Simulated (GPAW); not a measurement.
**CdO (Monteponite): relaxation of cell and atoms with PBE+D4**

Crystal: CdO (Monteponite).

```
CELL_PARAMETERS angstrom
0.00000 2.34950 2.34950
2.34950 0.00000 2.34950
2.34950 2.34950 0.00000
ATOMIC_POSITIONS crystal
Cd 0.00000 0.00000 0.00000
O 0.50000 0.50000 0.50000
```

| Item | Value |
| --- | --- |
| Program | GPAW 26.7.0 |
| Task | relaxation of cell and atoms |
| Functional | PBE |
| Dispersion | D4 |
| Potentials or basis | GPAW PAW data sets (gpaw-data 1.2.1) |
| Cutoff | 800 eV |
| Basis | pw |
| k mesh | 10 × 10 × 10 |
| Occupations | fermi-dirac, width 0.05 eV |
| Spin | no spin polarisation |
| Maxiter | 150 |
| Optimizer | BFGS |
| Fmax | 0.01 eV/Å |
| Max steps | 100 |
| Convergence | density=1e-05 forces=0.0001 |

```yaml
Relaxed_volume: 13.15 Å³/atom
Relaxed_cell: a = 3.338 Å, b = 3.338 Å, c = 3.338 Å, α = 60.00°, β = 60.00°, γ = 60.00°
Space_group_after_relaxing_to_0.05_Å: Fm-3m (No. 225)
Energy_gained_by_relaxing: 1.2 meV/atom
Ionic_steps: 3
Pressure_after_relaxing: 0.0 GPa
Band_gap_on_the_k_mesh: none (metal or under the smearing width)
Dispersion_energy_per_atom: -0.310 eV
```

Step by step:
| step | energy change (eV) | largest force (eV/Å) | pressure (GPa) | volume (Å³) |
| --- | --- | --- | --- | --- |
| 1 | 0.0000 | 0.0000 | 1.96 | 25.94 |
| 2 | -0.0010 | 0.0000 | 1.46 | 26.03 |
| 3 | -0.0024 | 0.0000 | 0.03 | 26.30 |

Final structure:
```cif
data_structure
_symmetry_space_group_name_H-M 'P 1'
_symmetry_Int_Tables_number 1
_cell_length_a 3.3378
_cell_length_b 3.3378
_cell_length_c 3.3378
_cell_angle_alpha 60.000
_cell_angle_beta 60.000
_cell_angle_gamma 60.000
_cell_volume 26.30
loop_
_atom_site_label
_atom_site_type_symbol
_atom_site_fract_x
_atom_site_fract_y
_atom_site_fract_z
_atom_site_occupancy
Cd1 Cd 0.00000 0.00000 0.00000 1
O1 O 0.50000 0.50000 0.50000 1
```

Levels at points of the mesh, in eV from the Fermi level:
```
           k point  band 7  band 8  band 9  band 10  band 11  band 12
(0.00, 0.00, 0.00)   -1.51   -1.51   -1.51    -0.62    14.42    16.75
(0.50, 0.00, 0.00)   -3.92   -0.16   -0.16     4.22     7.05    11.60
(0.50, 0.50, 0.00)   -4.43   -2.46   -2.46     3.66     8.27    11.03
(0.50, 0.50, 0.50)   -3.92   -0.16   -0.16     4.22     7.05    11.60
```

Run time: 2.6 min on 1 thread of Arm Neoverse V1, on a shared host, peak memory 0.32 GiB.

Caveat: the real-space grid changes only in steps as the cell moves; pairwise dispersion overbinds metals, which lowers pressure and volume; this crystal is a semiconductor, whose small gap the functional closes, so the metal is an error of the method. Zero-point motion and thermal expansion aren't in these numbers.
